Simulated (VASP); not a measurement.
# HCl (Fmmm) in VASP: reference runs

How does HCl come out in PBE? The cell is run as given and disturbed.

Program: VASP 6.6.1. These are calculated values, not measurements. Logs are shortened: lines on timing, memory, paths and dates and some standing lists are left out, and cuts for length are marked.

## (1) The structure

It takes space group Fmmm (No. 69, orthorhombic). Conventional cell: a = 5.030 Å, b = 5.350 Å, c = 5.710 Å, α = 90.00°, β = 90.00°, γ = 90.00°. Cl (site symmetry mmm) is surrounded by 6 H at 2.52 to 2.85 Å. H (site symmetry mmm) is surrounded by 6 Cl at 2.52 to 2.85 Å.

## (2) Single point, PBE

The input, INCAR:

```
SYSTEM = HCl
ALGO = Normal
EDIFF = 1E-7
ENCUT = 520
GGA = PE
ISIF = 2
ISMEAR = -1
LASPH = .TRUE.
LCHARG = .FALSE.
LREAL = .FALSE.
LWAVE = .FALSE.
NBANDS = 11
NELM = 100
PREC = Accurate
SIGMA = 0.05
```

The input, KPOINTS:

```
k-points
0
G
  9 9 9
  0 0 0
```

The input, POSCAR:

```
HCl
1.0
    0.0000000000      2.6750000000      2.8550000000
    2.5150000000      0.0000000000      2.8550000000
    2.5150000000      2.6750000000      0.0000000000
Cl H
1 1
Direct
    0.5000000000      0.5000000000      0.5000000000
    0.0000000000      0.0000000000      0.0000000000
```

Potentials or basis: VASP PAW PBE potentials, release 64 (Cl, H).

Launch:

```console
$ cat potpaw_PBE.64/Cl/POTCAR potpaw_PBE.64/H/POTCAR > POTCAR
$ mpirun -np 1 vasp_std > vasp.out
```

OUTCAR:

```text
SYSTEM = HCl
   EDIFF = 1E-7
   ENCUT = 520
   GGA = PE
   ISIF = 2
   ISMEAR = -1
   LASPH = .TRUE.
   LREAL = .FALSE.
   NELM = 100
   PREC = Accurate

 ion  position               nearest neighbor table
   1  0.500  0.500  0.500-
   2  0.000  0.000  0.000-

  LATTYP: Found a face centered orthorhombic cell.
 ALAT       =     5.0300000000
 B/A-ratio  =     1.0636182903
 C/A-ratio  =     1.1351888668

  Lattice vectors:

 A1 = (   0.0000000000,   2.6750000000,   2.8550000000)
 A2 = (   2.5150000000,   0.0000000000,   2.8550000000)
 A3 = (   2.5150000000,   2.6750000000,   0.0000000000)

Analysis of symmetry for initial positions (statically):
=====================================================================
 Subroutine PRICEL returns:
 Original cell was already a primitive cell.

 Routine SETGRP: Setting up the symmetry group for a
 face centered orthorhombic supercell.

 Subroutine GETGRP returns: Found  8 space group operations
 (whereof  8 operations were pure point group operations)
 out of a pool of  8 trial point group operations.

The static configuration has the point symmetry D_2h.

Analysis of symmetry for dynamics (positions and initial velocities):
=====================================================================
 Subroutine PRICEL returns:
 Original cell was already a primitive cell.

 Routine SETGRP: Setting up the symmetry group for a
 face centered orthorhombic supercell.

 Subroutine GETGRP returns: Found  8 space group operations
 (whereof  8 operations were pure point group operations)
 out of a pool of  8 trial point group operations.

The dynamic configuration has the point symmetry D_2h.

 Subroutine INISYM returns: Found  8 space group operations
 (whereof  8 operations are pure point group operations),
 and found     1 'primitive' translations

----------------------------------------------------------------------------------------

                                     Primitive cell

  volume of cell :      38.4147

  direct lattice vectors                    reciprocal lattice vectors
     0.000000000  2.675000000  2.855000000    -0.198807157  0.186915888  0.175131349
     2.515000000  0.000000000  2.855000000     0.198807157 -0.186915888  0.175131349
     2.515000000  2.675000000  0.000000000     0.198807157  0.186915888 -0.175131349

  length of vectors
     3.912371404  3.804766747  3.671627704     0.324241922  0.324241922  0.324241922

  position of ions in fractional coordinates (direct lattice)
     0.500000000  0.500000000  0.500000000
     0.000000000  0.000000000  0.000000000

  ion indices of the primitive-cell ions
   primitive index   ion index
                 1           1
                 2           2

----------------------------------------------------------------------------------------

 KPOINTS: k-points

Automatic generation of k-mesh.
 Grid dimensions read from file:
 generate k-points for:    9    9    9

 Generating k-lattice:

  Cartesian coordinates                     Fractional coordinates (reciprocal lattice)
    -0.022089684  0.020768432  0.019459039     0.111111111  0.000000000  0.000000000
     0.022089684 -0.020768432  0.019459039     0.000000000  0.111111111  0.000000000
     0.022089684  0.020768432 -0.019459039     0.000000000  0.000000000  0.111111111

  Length of vectors
     0.036026880  0.036026880  0.036026880

  Shift w.r.t. Gamma in fractional coordinates (k-lattice)
     0.000000000  0.000000000  0.000000000

 Subroutine IBZKPT returns following result:
 ===========================================

 Found    125 irreducible k-points:

 Following reciprocal coordinates:
            Coordinates               Weight
  0.000000  0.000000  0.000000      1.000000
  0.111111 -0.000000 -0.000000      8.000000
  0.222222  0.000000  0.000000      8.000000
  0.333333 -0.000000  0.000000      8.000000
  0.444444  0.000000  0.000000      8.000000
  0.111111  0.111111  0.000000      2.000000
[... 42 lines left out ...]
  0.444444  0.333333  0.111111      4.000000
 -0.444444  0.333333  0.111111      8.000000
 [... further k-points ...]
   k-points           NKPTS =    125   k-points in BZ     NKDIM =    125   number of bands    NBANDS=     11
   number of dos      NEDOS =    301   number of ions     NIONS =      2
   total plane-waves  NPLWV =  23520
   dimension x,y,z NGX =    30 NGY =   28 NGZ =   28
   dimension x,y,z NGXF=    60 NGYF=   56 NGZF=   56
   ions per type =               1   1
   NGX,Y,Z   is equivalent  to a cutoff of  12.75, 12.23, 12.68 a.u.
   NGXF,Y,Z  is equivalent  to a cutoff of  25.50, 24.47, 25.36 a.u.
 SYSTEM =  HCl
   PREC   = accura    normal or accurate (medium, high low for compatibility)
   ISTART =      0    job   : 0-new  1-cont  2-samecut
   ICHARG =      2    charge: 1-file 2-atom 10-const
   ISPIN  =      1    spin polarized calculation?
   LNONCOLLINEAR =      F non collinear calculations
   LSORBIT =      F    spin-orbit coupling
   LASPH  =      T    aspherical Exc in radial PAW
   ENCUT  =  520.0 eV  38.22 Ry    6.18 a.u.   7.27  7.07  6.83*2*pi/ulx,y,z
   NELM   =    100;   NELMIN=  2; NELMDL= -5     # of ELM steps
   EDIFF  = 0.1E-06   stopping-criterion for ELM
   LREAL  =      F    real-space projection
   EDIFFG = 0.1E-05   stopping-criterion for IOM
   NSW    =      0    number of steps for IOM
   IBRION =     -1    ionic relax: 0-MD 1-quasi-New 2-CG
   NFREE  =      0    steps in history (QN), initial steepest desc. (CG)
   ISIF   =      2    stress and relaxation
   ISYM   =      2    0-nonsym 1-usesym 2-fastsym
   POTIM  = 0.5000    time-step for ionic-motion
   TEBEG  =    0.0;   TEEND  =   0.0 temperature during run
   PSTRESS=    0.0 pullay stress
   NELECT =       8.0000    total number of electrons
   NUPDOWN=      -1.0000    fix difference up-down
   EMIN   =  10.00;   EMAX   =-10.00  energy-range for DOS
   EFERMI =   0.00;   METHOD = LEGACY
   ISMEAR =    -1;   SIGMA  =   0.05  broadening in eV -4-tet -1-fermi 0-gaus
   EFERMI_NEDOS =   21; number of points for ismear=-14 and -15
   IALGO  =     38    algorithm
   IMIX   =      4    mixing-type and parameters
     AMIX     =   0.40;   BMIX     =  1.00
     AMIX_MAG =   1.60;   BMIX_MAG =  1.00
  volume/ion in A,a.u.               =      19.21       129.62
  Fermi-wavevector in a.u.,A,eV,Ry     =   0.970373  1.833740 12.811579  0.941624
  Thomas-Fermi vector in A             =   2.100503
   LORBIT       =      0    0 simple, 1 ext, 2 COOP (PROOUT), +10 PAW based schemes
   GGA     = PE    functional components
   LHFCALC =     F    Hartree Fock is set to
   AEXX    =    0.0000 exact exchange contribution
   IVDW    =     0    specifies the selected vdW correction
   LEPSILON=     F    determine dielectric tensor
   LRPA    =     F    only Hartree local field effects (RPA)
 non-spin polarized calculation
  energy-cutoff  :      520.00
  volume of cell :       38.41
 maximum number of plane-waves:      1052
 NGX is ok and might be reduce to    30
   NGX = 15   NGY = 15   NGZ = 13

 number of electron       7.9999999 magnetization

 Free energy of the ion-electron system (eV)
  ---------------------------------------------------
  ext. energy  EPLUGINS =         0.00000000
  ---------------------------------------------------
  free energy    TOTEN  =        -3.09503307 eV

  energy without entropy =       -3.09102649  energy(sigma->0) =       -3.09302978

 E-fermi :  -1.7940     XC(G=0):  -7.8403

 val. band max:       -1.8174498031   @ k =   0.0000   0.0000   0.0000
 cond. band min:      -1.6943360238   @ k =  -0.1111   0.4444   0.4444
 fundamental gap:      0.1231137793
 Fermi energy:        -1.7940219726

 k-point     1 :       0.0000    0.0000    0.0000
  band No.  band energies     occupation
      1     -15.1244      2.00000
      2      -2.0328      1.98329
      3      -1.9329      1.88281
      4      -1.8608      1.58348
      5      -1.8174      1.23008
      6       9.6493      0.00000
      7      10.4970      0.00000
      8      11.0254      0.00000
      9      11.4809      0.00000
     10      12.9102      0.00000
     11      14.1874      0.00000

 k-point     2 :       0.1111   -0.0000   -0.0000
  band No.  band energies     occupation
      1     -15.0750      2.00000
      2      -2.9641      2.00000
      3      -1.9513      1.91742
      4      -1.8741      1.66463
      5      -0.9719      0.00000
      6       9.2796      0.00000
      7      10.4454      0.00000
      8      10.8733      0.00000
      9      11.4603      0.00000
     10      12.3430      0.00000
     11      13.3966      0.00000

 k-point     3 :       0.2222    0.0000    0.0000
  band No.  band energies     occupation
      1     -14.9451      2.00000
      2      -3.9238      2.00000
      3      -1.9914      1.96215
      4      -1.9665      1.93842
      5      -0.1740      0.00000
      6       8.1139      0.00000
      7      10.1863      0.00000
      8      10.8963      0.00000
      9      11.3490      0.00000
     10      12.6454      0.00000
     11      12.8839      0.00000

 k-point     4 :       0.3333   -0.0000    0.0000
  band No.  band energies     occupation
      1     -14.7885      2.00000
      2      -4.6845      2.00000
      3      -2.0995      1.99556
      4      -2.0029      1.96981
      5       0.4061      0.00000
      6       7.0299      0.00000
      7       9.5469      0.00000
      8      10.5423      0.00000
      9      11.8001      0.00000
     10      13.7461      0.00000
     11      13.9679      0.00000
[... 463 lines left out ...]
 k-point    38 :      -0.4444    0.1111    0.1111
  band No.  band energies     occupation
      1     -14.6459      2.00000
      2      -5.0049      2.00000
      3      -2.2753      1.99987
      4      -2.1887      1.99925
      5       0.4231      0.00000
      6       6.7002      0.00000
      7       9.4182      0.00000
      8      10.1688      0.00000
      9      12.8856      0.00000
     10      15.2256      0.00000
     11      15.3488      0.00000

 k-point    39 :      -0.3333    0.1111    0.1111
  band No.  band energies     occupation
      1     -14.6688      2.00000
      2      -4.9733      2.00000
      3      -2.2359      1.99971
      4      -2.1799      1.99911
      5       0.4999      0.00000
      6       6.9003      0.00000
      7       9.5493      0.00000
      8      10.0434      0.00000
      9      12.0101      0.00000
     10      14.6683      0.00000
     11      15.7541      0.00000

 k-point    40 :      -0.2222    0.1111    0.1111
  band No.  band energies     occupation
      1     -14.7861      2.00000
      2      -4.5753      2.00000
      3      -2.1762      1.99904
      4      -2.1129      1.99661
      5       0.3733      0.00000
      6       7.6344      0.00000
      7       9.8350      0.00000
      8      10.1670      0.00000
      9      11.3352      0.00000
     10      13.1294      0.00000
     11      14.4018      0.00000

 [... further k-points ...]

------------------------ aborting loop because EDIFF is reached ----------------------------------------

  FORCE on cell =-STRESS in cart. coord.  units (eV):
  Direction    XX          YY          ZZ          XY          YZ          ZX
  --------------------------------------------------------------------------------------
  -------------------------------------------------------------------------------------
  Total       -3.4954971     -2.0434872     -1.1188985     -0.0000000      0.0000000      0.0000000
  in kB     -145.7879562    -85.2284576    -46.6663031     -0.0000000      0.0000000      0.0000000
  external PRESSURE =     -92.5609057 kB  Pullay stress =       0.0000000 kB

 VOLUME and BASIS-vectors are now :
 -----------------------------------------------------------------------------
  energy-cutoff  :      520.00
  volume of cell :       38.41
      direct lattice vectors                 reciprocal lattice vectors
     0.000000000  2.675000000  2.855000000    -0.198807157  0.186915888  0.175131349
     2.515000000  0.000000000  2.855000000     0.198807157 -0.186915888  0.175131349
     2.515000000  2.675000000  0.000000000     0.198807157  0.186915888 -0.175131349

 POSITION                                       TOTAL-FORCE (eV/Angst)
 -----------------------------------------------------------------------------------
      2.51500      2.67500      2.85500         0.000000     -0.000000     -0.000000
      0.00000      0.00000      0.00000         0.000000      0.000000      0.000000
 -----------------------------------------------------------------------------------
    total drift:                                0.000000     -0.000000      0.000000

  FREE ENERGIE OF THE ION-ELECTRON SYSTEM (eV)
  ---------------------------------------------------
  free  energy   TOTEN  =        -3.0950330653 eV

  energy  without entropy=       -3.0910264855  energy(sigma->0) =       -3.09302978
```

Wall time 35 s (1 thread of Intel Xeon Platinum 8488C (Sapphire Rapids), shared host); peak memory 0.18 GiB.

What came out:

- Free energy: -3.0950 eV
- Pressure: -9.3 GPa
- Band gap on the k mesh: none (metal or under the smearing width)

Stress tensor (GPa, compression positive):
```
-14.58   0.00   0.00
  0.00  -8.52   0.00
  0.00   0.00  -4.67
```

Levels at points of the mesh, in eV from the Fermi level:
```tsv
k point	band 2	band 3	band 4	band 5	band 6	band 7
(0.00, 0.00, 0.00)	-0.24	-0.14	-0.07	-0.02	11.44	12.29
```

## (3) Single point, PBE (atoms moved at random, drawn with an rms of 0.05 Å)

The input, INCAR:

```
  PREC = Accurate
  ENCUT = 520
  EDIFF = 1E-7
  ISMEAR = -1
  SIGMA = 0.05
  LREAL = F
  LASPH = T
  NELM = 100
  ALGO = Normal
  ISIF = 2
  LWAVE = F
  LCHARG = T
  GGA = PE
  LELF = T
  LVHAR = T
  NBANDS = 11
```

The input, KPOINTS:

```
Automatic mesh
0
Gamma
  9 9 9
```

The input, POSCAR:

```
HCl
1.0
    0.0000000000      2.6750000000      2.8550000000
    2.5150000000      0.0000000000      2.8550000000
    2.5150000000      2.6750000000      0.0000000000
Cl H
1 1
Direct
    0.4937120000      0.4918610000      0.5081120000
    0.0035770000      0.0125340000     -0.0011740000
```

Potentials or basis: VASP PAW PBE potentials, release 64 (Cl, H).

Launch:

```console
$ cat potpaw_PBE.64/Cl/POTCAR potpaw_PBE.64/H/POTCAR > POTCAR
$ mpirun -np 1 vasp_std > vasp.out
```

It took 1.9 min on 1 thread of Intel Xeon Platinum 8488C (Sapphire Rapids), shared host; peak memory 0.26 GiB.

Results (log left out):

* Free energy: -3.1043 eV
* Pressure: -9.3 GPa
* Largest force: 0.241 eV/Å
* Band gap on the k mesh: none (metal or under the smearing width)

Forces in eV/Å, atoms in the order of the input:
```
Cl  -0.187 -0.006 -0.151
H    0.187  0.006  0.151
```

Stress tensor (GPa, compression positive):
```
-14.48   0.00   0.08
  0.00  -8.40   0.00
  0.08   0.00  -4.92
```

Levels at points of the mesh, in eV from the Fermi level:
```
           k point  band 2  band 3  band 4  band 5  band 6  band 7
(0.00, 0.00, 0.00)   -0.27   -0.14   -0.07   -0.01   11.44   12.29
```
